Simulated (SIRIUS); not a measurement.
# HgS under changes of volume

One of the cells (25.548 Å³/atom); the others are scaled copies at fixed shape and fractional positions:

```xyz
2
Lattice="0.0000 2.9452 2.9452 2.9452 0.0000 2.9452 2.9452 2.9452 0.0000" Properties=species:S:1:pos:R:3 pbc="T T T"
Hg    0.0000    0.0000    0.0000
S     4.4178    4.4178    4.4178
```

Measurements of this composition are mostly on another form, of space group No. 152.

- Program: SIRIUS 7.10.0
- Functional: PBEsol
- Potentials or basis: PseudoDojo 0.4.1 PBEsol standard (scalar relativistic)
- Cutoff: 915 eV
- Density cutoff: 3659 eV
- k mesh: 8 × 8 × 8
- Occupations: fermi-dirac, width 0.05 eV
- Spin: no spin polarisation

| volume (Å³/atom) | energy over the lowest point (meV/atom) | pressure (GPa) |
| --- | --- | --- |
| 23.544 | 27.21 | 5.3 |
| 24.045 | 13.37 | 3.6 |
| 24.546 | ? | ? |
| 25.548 | 0.00 | -0.5 |
| 26.049 | 3.27 | -1.6 |
| 26.550 | 9.69 | -2.5 |

Q: What does the run at 24.546 Å³/atom give?

A: Energy over the lowest point 4.58 meV/atom; pressure 2.1 GPa.

Worked out: A Birch-Murnaghan fit of order 3 (a polynomial in V^(-2/3)) to the other rows has its minimum at 25.33 Å³/atom with B0 = V·E''(V) = 60 GPa and B' = 4.9. It gives 4.58 meV/atom at 24.546 Å³/atom, against the run's 4.58, and -dE/dV = 2.1 GPa, against 2.1.

Energies are extrapolated to zero smearing.

Cost: 6 timed runs behind this (PBEsol single point; inputs of 2 atoms) took 43 to 46 s of wall time each (median 45 s), on one thread of Arm Neoverse V2. The hosts were shared, so the times are rough.
